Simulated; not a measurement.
Runs of the program on YbAl3. It takes space group Pm-3m (No. 221, cubic). Conventional cell: a = 4.292 Å, b = 4.292 Å, c = 4.292 Å, α = 90.00°, β = 90.00°, γ = 90.00°. Yb (site symmetry m-3m) is surrounded by 12 Al at 3.03 Å. Around Al (site symmetry 4/mmm) lie 4 Yb at 3.03 Å and 8 Al at 3.03 Å. The cell comes from a database or a generator and needn't be the stable form of this composition.

```tsv
task	level	spin	cell	k mesh	smearing	points for each segment of the path	gap on the mesh (eV)	pressure (GPa)	moment (μB)	relaxed volume (Å³/atom)
single point	PBE	collinear, ferromagnetic start	as given	6 × 6 × 6	gaussian 0.027 eV	-	none	-2.8	0.00	-
single point	PBE	collinear, ferromagnetic start	as given	6 × 6 × 6	gaussian 0.026 eV	-	none	-2.8	0.00	-
relaxation of cell and atoms	PBEsol+D4	collinear, ferromagnetic start	relaxed	6 × 6 × 6	fermi-dirac 0.05 eV	-	none	0.0	0.00	(a)
single point	PBE	collinear, ferromagnetic start	as given	6 × 6 × 6	gaussian 0.024 eV	-	none	-2.8	0.00	-
band structure	LDA	non-collinear, ferromagnetic start, SOC	as given	5 × 5 × 5	fermi-dirac 0.05 eV	14	none	-7.3	0.00	-
single point	PBE	collinear, ferromagnetic start	as given	6 × 6 × 6	gaussian 0.025 eV	-	none	-2.8	0.00	-
relaxation of cell and atoms	BLYP+D4	collinear, ferromagnetic start	relaxed	6 × 6 × 6	fermi-dirac 0.05 eV	-	none	0.0	0.00	18.34
single point	PBE	collinear, ferromagnetic start	as given	6 × 6 × 6	gaussian 0.023 eV	-	none	-2.8	0.00	-
```

Alike in all rows: potentials or basis built-in PAW; cutoff (eV) 420.

Task: Fill in the values left out.

Result: (a) 17.89.

Caveats: without U or exact exchange the f levels are misplaced, which can close gaps and shift moments and volumes; the starting moments weren't kept; spin-orbit coupling is left out, which moves the levels of the heavy elements (some runs); the PAW data sets come from PBE, with cores solved anew for the run's functional, which leaves a small shift of forces and pressure (some runs); the plane-wave basis is chosen anew once the cell has moved, so the energies of steps on either side of that aren't comparable (some runs); pairwise dispersion overbinds metals, which lowers pressure and volume (some runs); the thresholds are loose for stress (some runs).

A k mesh can miss the band edges, and rows without SOC leave out spin-orbit coupling on Yb.

A gap of «none» marks a metal or a gap under the smearing width.

Wall-clock times with 4 atoms in the input: PBE single point (5 runs), 5.1 to 6 s each on one thread; BLYP+D4 cell relaxation, 27 s on one thread; PBEsol+D4 cell relaxation, 31 s on one thread; LDA band structure with spin-orbit coupling, 66 s on 2 threads. They ran on Arm Neoverse V1 or Intel Xeon at 2.3 GHz. Launch command of the longest: `dft run input.yaml --threads 2 --pin off --max-ram 5632MiB --backend cpu --events-out ev --progress --plain --runs-dir out`. The times give a sense of scale, and aren't a controlled comparison. The hosts were shared with other jobs. The program was a development build.
